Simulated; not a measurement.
## Two inputs for LiInSi₂O₆

Cell: an entry of the Crystallography Open Database (COD) whose atoms were relaxed with PBE, the cell held.

```cif
data_LiInSi2O6
_symmetry_space_group_name_H-M 'C2/c'
_symmetry_Int_Tables_number 15
_cell_length_a 9.8070
_cell_length_b 9.0550
_cell_length_c 5.3830
_cell_angle_alpha 90.000
_cell_angle_beta 110.490
_cell_angle_gamma 90.000
loop_
_atom_site_label
_atom_site_type_symbol
_atom_site_symmetry_multiplicity
_atom_site_Wyckoff_symbol
_atom_site_fract_x
_atom_site_fract_y
_atom_site_fract_z
Li Li 4 e 0.5000 0.7426 0.7500
In In 4 e 0.5000 0.3906 0.7500
Si Si 8 f 0.3031 0.0848 0.7799
O9 O 8 f 0.1233 0.0836 0.6651
O13 O 8 f 0.3732 0.2441 0.8776
O17 O 8 f 0.3561 0.0260 0.5386
```

One atom of each set is listed; the run and its k-mesh use a cell of 20 atoms with edges of 6.67, 6.67, 5.38 Å.

Reference run. All values are calculated (DFT, PBE, plane waves and PAW, scalar-relativistic, 420 eV cutoff, Γ-centred 4×4×4 k-points, Fermi–Dirac smearing 0.02 eV), not measured.

Task: The input is changed as follows: `scf.lower_state_search`: not typed → light; `scf.convergence.dr2_threshold`: not typed → 1e-06. What happens to V_zz (10²¹ V/m²) and η?

Result: 

| site | V_zz reference | η reference | V_zz changed | η changed |
| --- | --- | --- | --- | --- |
| Li | -0.27 | 0.21 | -0.27 | 0.21 |
| In | -3.60 | 0.41 | -3.60 | 0.41 |
| Si | -2.61 | 0.48 | -2.61 | 0.48 |
| O9 | -5.65 | 0.79 | -5.65 | 0.79 |
| O13 | 7.13 | 0.36 | 7.13 | 0.36 |
| O17 | 9.21 | 0.19 | 9.21 | 0.19 |

All printed values agree. New warnings: force scf threshold loose.

On the reference run: At this cell the principal stresses reach 5 GPa in size with PBE, which can matter for small gradients. Without spin–orbit coupling (the program notes it for In) the gradients can shift by some per cent, and by up to a factor of two, as the program warns. With these PAW files V_zz is typically within 2 to 3 % of all-electron values, but misses above 10 % occur on Li.

Of two timed runs behind this (inputs of 20 atoms), the shorter needed 12 s of wall time and the longer 88 s, on 4 threads of Intel Xeon Platinum 8259CL (Skylake/Cascade Lake). Launch command: `dft run input.yaml --threads 4 --pin off --max-ram 8192MiB --backend cpu --events-out ev --progress --plain --runs-dir out`. The hosts were shared with other jobs. The program was a development build.
